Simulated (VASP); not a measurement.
A run of VASP 6.6.1 is set up as follows.

INCAR

```
SYSTEM = HBr
  PREC = Accurate
  ENCUT = 520
  EDIFF = 1E-6
  ISMEAR = 0
  SIGMA = 0.05
  LREAL = .False.
  LASPH = .True.
  NELM = 100
  ALGO = Fast
  ISIF = 2
  LWAVE = .False.
  LCHARG = .False.
  GGA = PE
  IVDW = 12
  NBANDS = 16
```

The input KPOINTS:

```
regular mesh
0
Gamma
  6 6 4
  0 0 0
```

File POSCAR:

```
HBr
1.0
    3.0600000000     -2.7200000000      0.0267750000
    3.0600000000      2.7200000000      0.0267750000
    0.0491225000      0.0000000000      5.6140000000
H Br
2 2
Direct
    0.9250000000      0.0750000000      0.8210000000
    0.0750000000      0.9250000000      0.3210000000
    0.7500000000      0.2500000000      0.0000000000
    0.2500000000      0.7500000000      0.5000000000
```

Potentials or basis: VASP PAW PBE potentials, release 64 (H, Br).

The run is started by

```bash
$ cat potpaw_PBE.64/H/POTCAR potpaw_PBE.64/Br/POTCAR > POTCAR
$ mpirun -np 1 vasp_std > vasp.out
```

Predict the dispersion energy per atom.

-0.106 eV.

Predict the largest force.

1.712 eV/Å.

Estimate the band gap on the k mesh.

4.77 eV, direct.

Estimate the pressure.

2.6 GPa.

Stress tensor (GPa, compression positive):
```
 0.08  0.00 -0.03
 0.00  3.68  0.00
-0.03  0.00  4.03
```

Caveat: forces of over 1 eV/Å show positions far from the minimum, so gaps and moduli don't describe the material at rest.

Time and hardware: the PBE+D3(BJ) single point behind this (4 atoms in its input) needed 86 s on one MPI rank of AMD EPYC 7571. The host was shared with other jobs.
